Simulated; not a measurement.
## How much do the gradients of GaP with Cr replacing Ga depend on the method?

Cell: a supercell of GaP (zinc blende type, F-43m) built from a COD entry, with the ions relaxed around the defect (PBE).

```cif
data_CrGa26P27
_symmetry_space_group_name_H-M 'F-43m'
_symmetry_Int_Tables_number 216
_cell_length_a 16.3515
_cell_length_b 16.3515
_cell_length_c 16.3515
_cell_angle_alpha 90.000
_cell_angle_beta 90.000
_cell_angle_gamma 90.000
loop_
_atom_site_label
_atom_site_type_symbol
_atom_site_symmetry_multiplicity
_atom_site_Wyckoff_symbol
_atom_site_fract_x
_atom_site_fract_y
_atom_site_fract_z
Cr Cr 4 a 0.0000 0.0000 0.0000
Ga2 Ga 48 h 0.1664 0.0000 0.1664
Ga5 Ga 16 e 0.3333 0.8333 0.1667
Ga9 Ga 16 e 0.6667 0.6667 0.3333
Ga15 Ga 24 f 0.5000 0.6667 0.5000
P28 P 16 e 0.0819 0.9181 0.0819
P29 P 24 g 0.2500 0.9166 0.2500
P33 P 48 h 0.5833 0.7500 0.4167
P41 P 16 e 0.4167 0.5833 0.4167
P54 P 4 c 0.7500 0.2500 0.7500
```

One atom of each set is listed; the run and its k-mesh use a cell of 54 atoms with edges of 11.56, 11.56, 11.56 Å.

First run. Level of theory: DFT, PBE, plane waves and PAW, scalar-relativistic, collinear spin, 420 eV cutoff, Γ-centred 2×2×2 k-points, Fermi–Dirac smearing 0.01 eV. Start moments as typed (μB): 3 on each Cr, none on the rest.

| site | V_zz (10²¹ V/m²) | η | m (μB) |
| --- | --- | --- | --- |
| Cr | 0.00 | – | 2.49 |
| Ga2 | 0.71 | 0.25 | 0.01 |
| Ga5 | -0.029 | 0.00 | 0.00 |
| Ga9 | -0.055 | 0.00 | 0.00 |
| P28 | -3.11 | 0.00 | -0.05 |
| P29 | 0.82 | 0.06 | 0.00 |
| P33 | -0.100 | 0.58 | 0.00 |
| P41 | 0.041 | 0.00 | 0.00 |

Second run. The same atoms and settings, except that a Hubbard term is added (U = 3.5 eV on Cr d).

Task: What does the second run give?

Result: 

| site | V_zz | η | change of V_zz | m (μB) |
| --- | --- | --- | --- | --- |
| Cr | 0.00 | – | 0.00 | 3.12 |
| Ga2 | 0.58 | 0.07 | -0.13 | 0.00 |
| Ga5 | -0.029 | 0.00 | 0.00 | 0.00 |
| Ga9 | -0.039 | 0.00 | +0.02 | 0.00 |
| P28 | -3.10 | 0.00 | +0.01 | -0.11 |
| P29 | 0.78 | 0.06 | -0.04 | -0.02 |
| P33 | -0.11 | 0.85 | -0.01 | 0.00 |
| P41 | 0.061 | 0.00 | +0.02 | 0.00 |

The largest change of V_zz along a kept axis is on Ga2, from 0.71 to 0.58. Where |V_zz| stays above 0.1 and the axes keep their order, η moves most on Ga2, from 0.25 to 0.07. Other sites with |V_zz| of 0.02 or less aren't listed. The absolute magnetisation of the cell goes from 3.7 to 4.9 μB.

The defect repeats with the cell of 54 atoms, so it feels its images: sites between two images don't show the values beside a lone defect, and zeros or small values of η there can come from the images' arrangement. The relaxation keeps the site symmetry -43m of the start, so the impurity can't leave its site; a distortion that would localise the partly filled state isn't explored. The defect cell has no gap above 0.1 eV on its mesh, so the values can hang on the smearing and the k-mesh.

Of two timed runs behind this (inputs of 54 atoms), the shorter needed 2.9 min of wall time and the longer 7.1 min, on 4 threads of Arm Neoverse V2. Launch command: `dft run input.yaml --threads 4 --pin off --max-ram 10240MiB --backend cpu --events-out ev --progress --plain --runs-dir out`. The hosts were shared, and the program was a development build.
